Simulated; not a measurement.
## An input for ScRe2

System: ScRe2, the coordinates of a database entry, unrelaxed (space group P6_3/mmc); the cell holds 12 atoms. Forces or pressure are large there, so the entry is far from the computed equilibrium and may be faulty or of a sample under other conditions. Source: COD entry 1522214, which need not be the ambient phase.

Level of theory: development build ahead of 0.2.0, DFT, PBE, PAW, plane waves, scalar-relativistic.

```yaml
crystal:
  lattice:
    - [5.27100004, 0.0, 0.0]
    - [-2.63550002, 4.56481994, 0.0]
    - [0.0, 0.0, 8.592]
  atoms:
    - { symbol: Re, position: [0.0, 0.0, 0.0] }
    - { symbol: Re, position: [0.0, 0.0, 0.5] }
    - { symbol: Sc, position: [0.33333333, 0.66666667, 0.063] }
    - { symbol: Sc, position: [0.66666667, 0.33333333, 0.563] }
    - { symbol: Sc, position: [0.33333333, 0.66666667, 0.437] }
    - { symbol: Sc, position: [0.66666667, 0.33333333, 0.937] }
    - { symbol: Re, position: [0.833, 0.666, 0.25] }
    - { symbol: Re, position: [0.167, 0.833, 0.75] }
    - { symbol: Re, position: [0.334, 0.167, 0.25] }
    - { symbol: Re, position: [0.167, 0.334, 0.75] }
    - { symbol: Re, position: [0.833, 0.167, 0.25] }
    - { symbol: Re, position: [0.666, 0.833, 0.75] }
hamiltonian:
  xc: pbe
  pseudopotentials: { kind: paw }
basis:
  ecutwfc: 420
kpoints:
  mp_grid: { grid: [5, 5, 3] }
scf:
  occupations: { method: fermi_dirac, width: 0.1 }
  lower_state_search: "off"
  algorithm: density_mixing
  max_iter: 70
  mixing: { algorithm: anderson, ndim: 8, beta: 1.5 }
output:
  forces: true
  stress: true
```

The run was started with:
```sh
dft run input.yaml --threads 2 --pin off --max-ram 5120MiB --backend cpu --events-out ev --progress --plain --runs-dir out
```

Machine: 2 threads of Arm Neoverse V1, on a shared host.

Does the program run this input?

No, it refuses it: invalid value for `scf.mixing.beta`: must be finite and in (0, 1]; got 1.5

What has to change?

The setting at fault is “Anderson, β 1.5, history 8”: with the default settings (MSR1 mixing, preconditioner Kerker) the same cell converges in 7 iterations, with no gap on the k-mesh. Changes that cure it: β lowered to 0.375 (9 iterations).
